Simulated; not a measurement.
# Strain and the gap of BeTe (P6_3mc)

BeTe (P6_3mc) from a database structure, relaxed with r2SCAN. It is hexagonal, P6_3mc (No. 186); a = 3.987 Å, c = 6.581 Å in the conventional setting, 22.65 Å³ an atom. Be is surrounded by 4 Te at 2.45–2.46 Å; Te is surrounded by 4 Be at 2.45–2.46 Å.

The axes x, y and z are those of this cell:
```yaml
crystal:
  lattice:
    - [3.98662, 0.00000, 0.00000]
    - [-1.99331, 3.45251, 0.00000]
    - [0.00000, 0.00000, 6.58138]
  atoms:
    - { symbol: Be, position: [0.66667, 0.33333, 0.50074] }
    - { symbol: Be, position: [0.33333, 0.66667, 0.00074] }
    - { symbol: Te, position: [0.66667, 0.33333, 0.87426] }
    - { symbol: Te, position: [0.33333, 0.66667, 0.37426] }
```

Unstrained: PBE gives an indirect gap of 2.237 eV, from Γ to M; the least direct gap is 2.739 eV at Γ. The r2SCAN gap is indirect, 2.574 eV (Γ to M), below the direct gap of 3.200 eV at Γ. With HSE06 the valence top lies at Γ and the conduction bottom at M, 2.917 eV higher; the smallest vertical gap, at Γ, is 3.531 eV. Meshes: PBE 12×12×4, r2SCAN 12×12×4, HSE06 6×6×4. Strains are changes of length per length, and xy shears are angles. After each strain the atoms were relaxed again with r2SCAN within the symmetry that the strain leaves, so tilts or polar shifts that break it weren't tested; points keep the names that they have in the unstrained zone. No spin polarisation and no zero-point or thermal motion.

Changes of the least gap in eV (an overlap counts as a negative gap):
```tsv
strain	volume change (%)	space group	PBE	r2SCAN	HSE06	energy rise, r2SCAN (meV/atom)
xy shear, engineering strain (angle) -4.21 %	0.0	P2_1	-0.384	-0.405	-0.400	5.4
```

Xy shear, engineering strain (angle) -4.21 %. HSE06: the gap goes from 2.917 to 2.517 eV (-0.400 eV); with r2SCAN the top three valence levels at Γ, grouped 2+1 from the top over 194 meV, become 1+1+1 over 342 meV. Stress change with r2SCAN, compression positive: xx 0.00, yy +0.16, zz -0.03, xy +1.82 GPa.

No spin-orbit coupling is included; it can move band edges with weight on the heavy atoms by tenths of an eV.

The meshes of the hybrids are coarse, so their gaps aren't converged to the digits shown.

The splittings at Γ are without spin-orbit coupling, which regroups them where it is of like size or larger.

Wall time of the runs with 4 atoms in the input: PBE single point (2 runs), 3.3 to 21 s each; r2SCAN single point (2 runs), 7.6 to 51 s each; HSE06 single point (2 runs), 71 s to 3.8 min each. They ran on 4 threads of Arm Neoverse N1 or Arm Neoverse V2. Launch command of the longest: `dft run input.yaml --threads 4 --pin off --max-ram 3686MiB --backend cpu --events-out ev --progress --plain --runs-dir out`. This isn't a like-for-like benchmark. The hosts were shared with other jobs. The program was a development build.
